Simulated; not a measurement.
Is this Mo2N structure stable?

It was relaxed at this level from a cell as deposited in COD.

All numbers below come from DFT PBE, scalar-relativistic, plane waves, PAW. Settings of the last relaxation (6-atom cell): 420 eV, 12×12×12 k points, Gaussian smearing of 0.10 eV, no spin polarisation.

```cif
data_structure
_symmetry_space_group_name_H-M 'I4_1/amd:1'
_symmetry_Int_Tables_number 141
_cell_length_a 4.2534
_cell_length_b 4.2534
_cell_length_c 8.0295
_cell_angle_alpha 90.000
_cell_angle_beta 90.000
_cell_angle_gamma 90.000
_cell_volume 145.27
loop_
_atom_site_label
_atom_site_type_symbol
_atom_site_symmetry_multiplicity
_atom_site_Wyckoff_symbol
_atom_site_fract_x
_atom_site_fract_y
_atom_site_fract_z
_atom_site_occupancy
Mo1 Mo 8 e 0.00000 0.00000 0.26068 1
N1 N 4 a 0.00000 0.00000 0.00000 1
```

The zero of energy is the elements' standard structures at the same level (N₂ as a molecule); no fitted shifts are applied.

Q: These tests were run: energy against the elements; phonons at Γ. What do they show?

A:

| test | result |
| --- | --- |
| energy against the elements | −0.27 eV/atom |
| phonons at Γ | imaginary modes down to 43i cm⁻¹ |

It fails one test: phonons at Γ. So it isn't even a local minimum.

The run for the phonons used a 12×12×12 k mesh and Fermi–Dirac smearing of 0.15 eV.

Wall time of the runs, where recorded: PBE single point (6 atoms), 21 s; PBE cell relaxation (2 runs, 6 atoms), 64 s to 3.2 min each; PBE phonon run, 17 min. They ran on one thread of Intel Xeon Platinum 8488C (Sapphire Rapids). This isn't a like-for-like benchmark. The hosts were shared, so the times are rough. The program was a development build.
